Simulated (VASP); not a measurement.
# HfB (Fm-3m) in VASP: settings compared

The runs below take HfB through atomic charges, electrostatic potential, single point, with SCAN, RPBE+U, PBE.

All numbers are computed with VASP 6.6.1; they aren't measurements. Logs are shortened: lines on timing, memory, paths and dates and some standing lists are left out, and cuts for length are marked.

### Step 1. Starting point

The structure is cubic, space group Fm-3m (No. 225). The conventional cell has a = 4.620 Å, b = 4.620 Å, c = 4.620 Å, α = 90.00°, β = 90.00°, γ = 90.00°. Around Hf (site symmetry m-3m) lie 6 B at 2.31 Å. Around B (site symmetry m-3m) lie 6 Hf at 2.31 Å.

### Step 2. Atomic charges, SCAN, spin-orbit coupling, no magnetisation

INCAR reads:

```
SYSTEM = HfB
PREC     = Accurate       ! precision mode
ENCUT    = 400            ! plane-wave cutoff, eV
EDIFF    = 1E-6           ! SCF threshold, eV
ISMEAR   = -5             ! smearing method
SIGMA    = 0.05           ! smearing width, eV
LREAL    = Auto         
LASPH    = .True.         ! aspherical terms in the spheres
NELM     = 60             ! most SCF steps
ALGO     = Normal         ! electronic algorithm
ISIF     = 2              ! what is computed and relaxed
LWAVE    = .False.        ! write WAVECAR
LCHARG   = .False.        ! write CHGCAR
LNONCOLLINEAR= .True.         ! non-collinear magnetism
MAGMOM   = 0 0 0 0 0 0    ! initial moments
LORBIT   = 10             ! projections on sites
LSORBIT  = .True.         ! spin-orbit coupling
GGA_COMPAT= .False.      
LMAXMIX  = 4              ! l up to which the mixer works
METAGGA  = SCAN           ! meta-GGA
LMIXTAU  = .True.
```

KPOINTS reads:

```
regular mesh
0
Gamma
  7 7 7
  0 0 0
```

POSCAR reads:

```
HfB
3.2668
    0.000000000000      0.707113995347      0.707113995347
    0.707113995347      0.000000000000      0.707113995347
    0.707113995347      0.707113995347      0.000000000000
Hf B
1 1
Direct
    0.5000000000      0.5000000000      0.5000000000
    0.0000000000      0.0000000000      0.0000000000
```

Potentials or basis: VASP PAW PBE potentials, release 64 (Hf_pv, B_s).

Command:

```bash
$ cat potpaw_PBE.64/Hf_pv/POTCAR potpaw_PBE.64/B_s/POTCAR > POTCAR
$ mpirun -np 1 vasp_ncl > vasp.out
```

OUTCAR:

```text
SYSTEM = HfB
   PREC = Accurate
   ENCUT = 400
   EDIFF = 1E-6
   ISMEAR = -5
   LREAL = Auto
   LASPH = .True.
   NELM = 60
   ISIF = 2
   LNONCOLLINEAR = .True.
   LORBIT = 10
   LSORBIT = .True.
   METAGGA = SCAN

 ion  position               nearest neighbor table
   1  0.500  0.500  0.500-   2 2.31   2 2.31   2 2.31   2 2.31   2 2.31   2 2.31
   2  0.000  0.000  0.000-   1 2.31   1 2.31   1 2.31   1 2.31   1 2.31   1 2.31

  LATTYP: Found a face centered cubic cell.
 ALAT       =     4.6200000000

  Lattice vectors:

 A1 = (   0.0000000000,   2.3100000000,   2.3100000000)
 A2 = (   2.3100000000,   0.0000000000,   2.3100000000)
 A3 = (   2.3100000000,   2.3100000000,   0.0000000000)

Analysis of symmetry for initial positions (statically):
=====================================================================
 Subroutine PRICEL returns:
 Original cell was already a primitive cell.

 Routine SETGRP: Setting up the symmetry group for a
 face centered cubic supercell.

 Subroutine GETGRP returns: Found 48 space group operations
 (whereof 48 operations were pure point group operations)
 out of a pool of 48 trial point group operations.

The static configuration has the point symmetry O_h .

Analysis of symmetry for dynamics (positions and initial velocities):
=====================================================================
 Subroutine PRICEL returns:
 Original cell was already a primitive cell.

 Routine SETGRP: Setting up the symmetry group for a
 face centered cubic supercell.

 Subroutine GETGRP returns: Found 48 space group operations
 (whereof 48 operations were pure point group operations)
 out of a pool of 48 trial point group operations.

The dynamic configuration has the point symmetry O_h .

Analysis of structural, dynamic, and magnetic symmetry:
=====================================================================
 Subroutine PRICEL returns:
 Original cell was already a primitive cell.

 Routine SETGRP: Setting up the symmetry group for a
 face centered cubic supercell.

 Subroutine GETGRP returns: Found 48 space group operations
 (whereof 48 operations were pure point group operations)
 out of a pool of 48 trial point group operations.

The overall configuration has the point symmetry O_h .

 Subroutine INISYM returns: Found 48 space group operations
 (whereof 48 operations are pure point group operations),
 and found     1 'primitive' translations

----------------------------------------------------------------------------------------

                                     Primitive cell

  volume of cell :      24.6528

  direct lattice vectors                    reciprocal lattice vectors
     0.000000000  2.310000000  2.310000000    -0.216450216  0.216450216  0.216450216
     2.310000000  0.000000000  2.310000000     0.216450216 -0.216450216  0.216450216
     2.310000000  2.310000000  0.000000000     0.216450216  0.216450216 -0.216450216

  length of vectors
     3.266833329  3.266833329  3.266833329     0.374902772  0.374902772  0.374902772

  position of ions in fractional coordinates (direct lattice)
     0.500000000  0.500000000  0.500000000
     0.000000000  0.000000000  0.000000000

  ion indices of the primitive-cell ions
   primitive index   ion index
                 1           1
                 2           2

----------------------------------------------------------------------------------------

 KPOINTS: regular mesh

Automatic generation of k-mesh.
 Grid dimensions read from file:
 generate k-points for:    7    7    7

 Generating k-lattice:

  Cartesian coordinates                     Fractional coordinates (reciprocal lattice)
[... 76 lines left out ...]
     AMIX     =   0.40;   BMIX     =  1.00
     AMIX_MAG =   1.60;   BMIX_MAG =  1.00
  volume/ion in A,a.u.               =      12.33        83.18
  Fermi-wavevector in a.u.,A,eV,Ry     =   1.322617  2.499383 23.800871  1.749315
  Thomas-Fermi vector in A             =   2.452285
   LORBIT       =     10    0 simple, 1 ext, 2 COOP (PROOUT), +10 PAW based schemes
   METAGGA = SCAN    functional components
   LHFCALC =     F    Hartree Fock is set to
   AEXX    =    0.0000 exact exchange contribution
   IVDW    =     0    specifies the selected vdW correction
   LEPSILON=     F    determine dielectric tensor
   LRPA    =     F    only Hartree local field effects (RPA)
 Fermi weights with tetrahedron method with Bloechl corrections
  energy-cutoff  :      400.00
  volume of cell :       24.65
 maximum number of plane-waves:       918
 NGX is ok and might be reduce to    24
   NGX = 11   NGY = 11   NGZ = 11

 number of electron      13.0000002 magnetization      -0.0000000     -0.0000000     -0.0000000

 number of electron      13.0000002 magnetization      -0.0000000      0.0000000      0.0000000

 number of electron      13.0000002 magnetization       0.0000000      0.0000000      0.0000000

 number of electron      13.0000002 magnetization      -0.0000000     -0.0000000      0.0000000

 Free energy of the ion-electron system (eV)
  ---------------------------------------------------
  ext. energy  EPLUGINS =         0.00000000
  ---------------------------------------------------
  free energy    TOTEN  =       -71.50955302 eV

  energy without entropy =      -71.50955302  energy(sigma->0) =      -71.50955302

 E-fermi :   5.5243     XC(G=0): -13.2983

 val. band max:        5.6137133474   @ k =   0.1429   0.1429   0.0000
 cond. band min:       5.6280074457   @ k =  -0.1429   0.1429   0.0000
 fundamental gap:      0.0142940983
 Fermi energy:         5.5242888296

 k-point     1 :       0.0000    0.0000    0.0000
  band No.  band energies     occupation
      1     -27.9451      1.00000
      2     -27.9451      1.00000
      3     -20.9363      1.00000
      4     -20.9363      1.00000
      5     -20.9361      1.00000
      6     -20.9361      1.00000
[... 449 lines left out ...]
     19      13.9003      0.00000
     20      13.9036      0.00000

------------------------ aborting loop because EDIFF is reached ----------------------------------------

  FORCE on cell =-STRESS in cart. coord.  units (eV):
  Direction    XX          YY          ZZ          XY          YZ          ZX
  --------------------------------------------------------------------------------------
  -------------------------------------------------------------------------------------
  Total        3.8556324      3.8556324      3.8556324     -0.0000000      0.0000000     -0.0000000
  in kB      250.5764596    250.5764596    250.5764596     -0.0000000      0.0000000     -0.0000000
  external PRESSURE =     250.5764596 kB  Pullay stress =       0.0000000 kB

 VOLUME and BASIS-vectors are now :
 -----------------------------------------------------------------------------
  energy-cutoff  :      400.00
  volume of cell :       24.65
      direct lattice vectors                 reciprocal lattice vectors
     0.000000000  2.310000000  2.310000000    -0.216450216  0.216450216  0.216450216
     2.310000000  0.000000000  2.310000000     0.216450216 -0.216450216  0.216450216
     2.310000000  2.310000000  0.000000000     0.216450216  0.216450216 -0.216450216

 POSITION                                       TOTAL-FORCE (eV/Angst)
 -----------------------------------------------------------------------------------
      2.31000      2.31000      2.31000         0.000000      0.000000      0.000000
      0.00000      0.00000      0.00000        -0.000000     -0.000000     -0.000000
 -----------------------------------------------------------------------------------
    total drift:                               -0.000000     -0.000000     -0.000000

  FREE ENERGIE OF THE ION-ELECTRON SYSTEM (eV)
  ---------------------------------------------------
  free  energy   TOTEN  =       -71.5095530189 eV

  energy  without entropy=      -71.5095530189  energy(sigma->0) =      -71.50955302

 Spin-Orbit-Coupling matrix elements

 Ion:    1  E_soc:     -1.3207890
 l=   1
     0.0000000    -0.2127953    -0.2127953
    -0.2127953     0.0000000    -0.2127953
    -0.2127953    -0.2127953     0.0000000
 l=   2
     0.0000000    -0.0014606     0.0000000    -0.0014606    -0.0058757
    -0.0014606     0.0000000    -0.0044067    -0.0014606    -0.0014689
     0.0000000    -0.0044067     0.0000000    -0.0044067     0.0000000
    -0.0014606    -0.0014606    -0.0044067     0.0000000    -0.0014689
    -0.0058757    -0.0014689     0.0000000    -0.0014689     0.0000000
 l=   3
     0.0000000     0.0000000     0.0000000     0.0000000     0.0000000     0.0000000     0.0000000
     0.0000000     0.0000000     0.0000000     0.0000000     0.0000000     0.0000000     0.0000000
     0.0000000     0.0000000     0.0000000     0.0000000     0.0000000     0.0000000     0.0000000
     0.0000000     0.0000000     0.0000000     0.0000000     0.0000000     0.0000000     0.0000000
     0.0000000     0.0000000     0.0000000     0.0000000     0.0000000     0.0000000     0.0000000
     0.0000000     0.0000000     0.0000000     0.0000000     0.0000000     0.0000000     0.0000000
     0.0000000     0.0000000     0.0000000     0.0000000     0.0000000     0.0000000     0.0000000

 Ion:    2  E_soc:      0.0000298
 l=   1
     0.0000000     0.0000050     0.0000050
     0.0000050     0.0000000     0.0000050
     0.0000050     0.0000050     0.0000000
 l=   2
     0.0000000     0.0000000     0.0000000     0.0000000     0.0000000
     0.0000000     0.0000000     0.0000000     0.0000000     0.0000000
     0.0000000     0.0000000     0.0000000     0.0000000     0.0000000
     0.0000000     0.0000000     0.0000000     0.0000000     0.0000000
     0.0000000     0.0000000     0.0000000     0.0000000     0.0000000
 l=   3
     0.0000000     0.0000000     0.0000000     0.0000000     0.0000000     0.0000000     0.0000000
     0.0000000     0.0000000     0.0000000     0.0000000     0.0000000     0.0000000     0.0000000
     0.0000000     0.0000000     0.0000000     0.0000000     0.0000000     0.0000000     0.0000000
     0.0000000     0.0000000     0.0000000     0.0000000     0.0000000     0.0000000     0.0000000
     0.0000000     0.0000000     0.0000000     0.0000000     0.0000000     0.0000000     0.0000000
     0.0000000     0.0000000     0.0000000     0.0000000     0.0000000     0.0000000     0.0000000
     0.0000000     0.0000000     0.0000000     0.0000000     0.0000000     0.0000000     0.0000000

 total charge

# of ion       s       p       d       tot
------------------------------------------
    1        0.321   6.737   1.884   8.942
    2        0.931   1.315   0.000   2.247
--------------------------------------------------
tot          1.253   8.052   1.884  11.188

 magnetization (x)

# of ion       s       p       d       tot
------------------------------------------
    1        0.000   0.000   0.000   0.000
    2        0.000   0.000   0.000   0.000
--------------------------------------------------
tot          0.000   0.000   0.000   0.000

 magnetization (y)

# of ion       s       p       d       tot
------------------------------------------
    1        0.000   0.000   0.000   0.000
    2        0.000   0.000   0.000   0.000
--------------------------------------------------
tot          0.000   0.000   0.000   0.000

 magnetization (z)

# of ion       s       p       d       tot
------------------------------------------
    1        0.000   0.000   0.000   0.000
    2       -0.000  -0.000   0.000  -0.000
--------------------------------------------------
tot          0.000  -0.000   0.000   0.000
```

Run time: 96 s. Hardware: 1 thread of Intel Xeon Platinum 8488C (Sapphire Rapids), shared host; peak memory 0.22 GiB.

Results:

* Free energy: -71.5096 eV
* Pressure: 25.1 GPa
* Valence electrons inside the program's atomic spheres: Hf 8.94; B 2.25

Caveat: so large a pressure means that the cell lies far from this level's equilibrium, or that cutoff or potentials fall short; the potentials were made for another functional, which shifts forces and pressure.

### Step 3. Electrostatic potential, RPBE+U

INCAR reads:

```
SYSTEM = HfB
PREC = Accurate ; ENCUT = 520
EDIFF = 1E-7 ; ISMEAR = -5
SIGMA = 0.05 ; LREAL = .FALSE.
LASPH = .TRUE. ; NELM = 60
ALGO = Fast ; ISIF = 2
LWAVE = .FALSE. ; LCHARG = .TRUE.
LMAXMIX = 4 ; LDAU = .TRUE.
LDAUTYPE = 1 ; LDAUL = 2 -1
LDAUU = 7 0 ; LDAUJ = 0.9 0
LDAUPRINT = 1 ; GGA = RP
LVHAR = .TRUE.
```

KPOINTS reads:

```
regular mesh
0
G
  10 10 10
  0 0 0
```

POSCAR is that of step 2.

Potentials or basis: VASP PAW PBE potentials, release 64 (Hf_pv, B).

Command:

```bash
$ cat potpaw_PBE.64/Hf_pv/POTCAR potpaw_PBE.64/B/POTCAR > POTCAR
$ mpirun -np 1 vasp_std > vasp.out
```

Wall time 11 s (1 thread of Intel Xeon Platinum 8488C (Sapphire Rapids), shared host); peak memory 0.14 GiB.

The run converged. Its results:

| Quantity | Value |
| --- | --- |
| Free energy | -11.9957 eV |
| Pressure | 58.2 GPa |
| Band gap on the k mesh | none (metal or under the smearing width) |

Levels at points of the mesh, in eV from the Fermi level:
| k point | band 5 | band 6 | band 7 | band 8 | band 9 | band 10 |
| --- | --- | --- | --- | --- | --- | --- |
| (0.00, 0.00, 0.00) | 2.98 | 2.98 | 2.98 | 3.57 | 3.57 | 3.57 |
| (0.50, 0.00, 0.00) | -4.67 | -1.26 | -1.26 | 7.52 | 7.72 | 8.08 |
| (0.50, 0.50, 0.00) | -1.59 | -0.59 | 1.87 | 1.87 | 6.59 | 8.84 |

Eigenvalues of the final occupation matrices:
| site | spin | trace | eigenvalues |
| --- | --- | --- | --- |
| site 1 d | 1 | 0.83 | 0.11 0.11 0.11 0.25 0.25 |
| site 1 d | 2 | 0.83 | 0.11 0.11 0.11 0.25 0.25 |

Caveat: the pressure on the cell as given is tens of GPa; the PAW data sets were made with another functional, which shifts forces and pressure a little; U without spin polarisation on a metal has little footing; the U is typed as a test and isn't derived for this compound; tetrahedron occupations give inexact forces and stress in metals. Spin-orbit coupling is left out, which matters for the levels of Hf.

### Step 4. Single point, PBE

INCAR reads:

```
SYSTEM = HfB
PREC     = Accurate       ! precision mode
ENCUT    = 350            ! plane-wave cutoff, eV
EDIFF    = 1E-6           ! SCF threshold, eV
ISMEAR   = 0              ! smearing method
SIGMA    = 0.02           ! smearing width, eV
LREAL    = .FALSE.        ! projectors in reciprocal space
LASPH    = .TRUE.         ! aspherical terms in the spheres
NELM     = 80             ! most SCF steps
ALGO     = Normal         ! electronic algorithm
ISIF     = 2              ! what is computed and relaxed
LWAVE    = .FALSE.        ! write WAVECAR
LCHARG   = .FALSE.        ! write CHGCAR
GGA      = PE             ! functional
```

KPOINTS reads:

```
regular mesh
0
G
  5 5 5
  0 0 0
```

POSCAR reads:

```
HfB
1.0
    0.0000000000      2.3100000000      2.3100000000
    2.3100000000      0.0000000000      2.3100000000
    2.3100000000      2.3100000000      0.0000000000
Hf B
1 1
Direct
    0.5000000000      0.5000000000      0.5000000000
    0.0000000000      0.0000000000      0.0000000000
```

Potentials or basis: VASP PAW PBE potentials, release 64 (Hf_sv_GW, B_GW).

Command:

```bash
$ cat potpaw_PBE.64/Hf_sv_GW/POTCAR potpaw_PBE.64/B_GW/POTCAR > POTCAR
$ mpirun -np 1 vasp_std > vasp.out
```

Run time: 5 s. Hardware: 1 thread of AMD EPYC 7R43 (Zen 3), shared host; peak memory 0.08 GiB.

The run converged. Its results:

- Free energy: -19.9683 eV
- Band gap on the k mesh: none (metal or under the smearing width)

Levels at points of the mesh, in eV from the Fermi level:
```tsv
k point	band 4	band 5	band 6	band 7	band 8	band 9	band 10	band 11
(0.00, 0.00, 0.00)	-28.57	-9.80	1.94	1.94	1.94	3.79	3.79	3.79
```

Caveat: the k mesh is coarse (spacing up to 0.47 Å⁻¹), so the values aren't converged; the cutoff is under 1.25 times the usual one of these potentials, so pressure, stress and relaxed cells hold a basis-set (Pulay) error; the pressure on the cell as given is tens of GPa. Spin-orbit coupling is left out, which matters for the levels of Hf.

### Step 5. Single point, PBE

INCAR reads:

```
PREC     = Accurate       # precision mode
ENCUT    = 450            # plane-wave cutoff, eV
EDIFF    = 1E-6           # SCF threshold, eV
ISMEAR   = 0              # smearing method
SIGMA    = 0.02           # smearing width, eV
LREAL    = F              # projectors in reciprocal space
LASPH    = T              # aspherical terms in the spheres
NELM     = 100            # most SCF steps
ALGO     = Fast           # electronic algorithm
ISIF     = 2              # what is computed and relaxed
LWAVE    = F              # write WAVECAR
LCHARG   = F              # write CHGCAR
GGA      = PE             # functional
```

KPOINTS reads:

```
Automatic mesh
0
Gamma
  5 5 5
```

POSCAR is that of step 4.

Command:

```bash
$ cat potpaw_PBE.64/Hf_sv_GW/POTCAR potpaw_PBE.64/B_GW/POTCAR > POTCAR
$ mpirun -np 1 vasp_std > vasp.out
```

Wall time 12 s (1 thread of AMD EPYC 7R43 (Zen 3), shared host); peak memory 0.1 GiB.

It converged, with:

- Free energy: -19.9823 eV
- Pressure: 31.2 GPa
- Band gap on the k mesh: none (metal or under the smearing width)

Levels at points of the mesh, in eV from the Fermi level:
```
           k point  band 5  band 6  band 7  band 8  band 9  band 10
(0.00, 0.00, 0.00)   -9.80    1.95    1.95    1.95    3.79     3.79
```

Caveat: the k mesh is coarse (spacing up to 0.47 Å⁻¹), so the values aren't converged; the pressure on the cell as given is tens of GPa. Spin-orbit coupling is left out, which matters for the levels of Hf.

### Step 6. The reference run

An earlier run on the cell as given: functional PBE; potentials or basis VASP PAW PBE potentials, release 64 (Hf_pv, B); cutoff 520 eV; k mesh 10 × 10 × 10; occupations fermi-dirac, width 0.05 eV; no spin polarisation.

- Pressure: 30.5 GPa
- Band gap on the k mesh: none (metal or under the smearing width)

### Step 7. Summary

| task | level | potentials or basis | spin | U | k mesh | cutoff (eV) | smearing | LDAUTYPE | hund's J | other keys | mesh quality | gap on the mesh (eV) | pressure (GPa) |
| --- | --- | --- | --- | --- | --- | --- | --- | --- | --- | --- | --- | --- | --- |
| atomic charges | SCAN | VASP PAW PBE potentials, release 64 (Hf_pv, B_s) | SOC, no magnetisation | - | 7 × 7 × 7 | 400 | tetrahedron | - | - | LREAL = Auto | not flagged | - | 25.1 |
| electrostatic potential | RPBE+U | VASP PAW PBE potentials, release 64 (Hf_pv, B) | off | Hf d U = 7 eV, J = 0.9 eV | 10 × 10 × 10 | 520 | tetrahedron | 1 | 0.9 | - | not flagged | none | 58.2 |
| single point | PBE | VASP PAW PBE potentials, release 64 (Hf_sv_GW, B_GW) | off | - | 5 × 5 × 5 | 350 | gaussian 0.02 eV | - | - | - | coarse | none | - |
| single point | PBE | VASP PAW PBE potentials, release 64 (Hf_sv_GW, B_GW) | off | - | 5 × 5 × 5 | 450 | gaussian 0.02 eV | - | - | - | coarse | none | 31.2 |
| single point | PBE | VASP PAW PBE potentials, release 64 (Hf_pv, B) | off | - | 10 × 10 × 10 | 520 | fermi-dirac 0.05 eV | - | - | - | not flagged | none | 30.5 |

Alike in all rows: cell as given.

Caveats: some runs use coarse meshes; the pressure on the cell as given is tens of GPa (some runs); so large a pressure means that the cell lies far from this level's equilibrium, or that cutoff or potentials fall short (some runs); the potentials were made for another functional, which shifts forces and pressure (some runs); the PAW data sets were made with another functional, which shifts forces and pressure a little (some runs); U without spin polarisation on a metal has little footing (some runs); the U is typed as a test and isn't derived for this compound (some runs); tetrahedron occupations give inexact forces and stress in metals (some runs).

Total energies depend on the potentials used, so only differences within one code and one set of settings carry meaning.
